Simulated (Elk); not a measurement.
**Deep levels in Pr**

```yaml
crystal:
  lattice:
    - [3.67250, 0.00000, 0.00000]
    - [-1.83625, 3.18048, 0.00000]
    - [0.00000, 0.00000, 11.83540]
  atoms:
    - { symbol: Pr, position: [0.00000, 0.00000, 0.00000] }
    - { symbol: Pr, position: [0.00000, 0.00000, 0.50000] }
    - { symbol: Pr, position: [0.33333, 0.66667, 0.75000] }
    - { symbol: Pr, position: [0.66667, 0.33333, 0.25000] }
```

Atom numbers follow the list: Pr1, Pr2, Pr3, Pr4.

The geometry is COD entry 9008527, unchecked; take it as a test cell.

Where the f shell is localised, expect the real compound to differ from this run without U.

Runs of this kind can end on a higher state of the open shell or of the magnetic order, so this needn't be the ground state of the method.

Method: DFT, PBE, all-electron APW+lo, Dirac cores, scalar-relativistic bands (Elk 11.2.3 with local patches).

Numerical set-up: a Γ-centred 9×9×3 k mesh, Fermi–Dirac smearing of 0.0544 eV, R·Kmax = 8 on the mean sphere radius, lmax = 10, spin-polarised from start moments Pr1 up, Pr2 up, Pr3 up, Pr4 up, ending with a cell moment of 11.23 μB; no run of a second program bears this one out, and levels, gaps and moments can depend on Elk's basis and start.

Levels are Kohn–Sham eigenvalues in eV below the Fermi level. Cores are solved by the Dirac equation on point nuclei, without Breit or QED terms; the bands are scalar-relativistic. These are initial-state values: measured binding energies are usually larger (except deep s levels of the heaviest atoms), while splittings and shifts carry over better.

Pr3 (sphere radius 2.80 bohr, 56.85 e inside): 1s 41778.7, 2s 6717.4, 2p1/2 6348.2, 2p3/2 5865.9, 3s 1449.16, 3p1/2 1292.21, 3p3/2 1196.68, 3d3/2 922.97, 3d5/2 902.39, 4s 287.38, 4p1/2 228.60, 4p3/2 207.94, 4d3/2 111.38, 4d5/2 107.74

Q: List the core levels of Pr1.

A: 1s 41778.6, 2s 6717.4, 2p1/2 6348.1, 2p3/2 5865.9, 3s 1449.06, 3p1/2 1292.11, 3p3/2 1196.58, 3d3/2 922.87, 3d5/2 902.29, 4s 287.29, 4p1/2 228.51, 4p3/2 207.85, 4d3/2 111.30, 4d5/2 107.66.

Q: What are the spin–orbit splittings of the core shells of Pr1?

A: 2p 482.2 eV, 3p 95.5 eV, 3d 20.6 eV, 4p 20.7 eV, 4d 3.6 eV.

The Elk run behind this (4 atoms in its input) took 42 min (wall time) on one thread of Arm Neoverse N1. The command was `OMP_NUM_THREADS=1 elk`. The host was shared, so the time is rough.
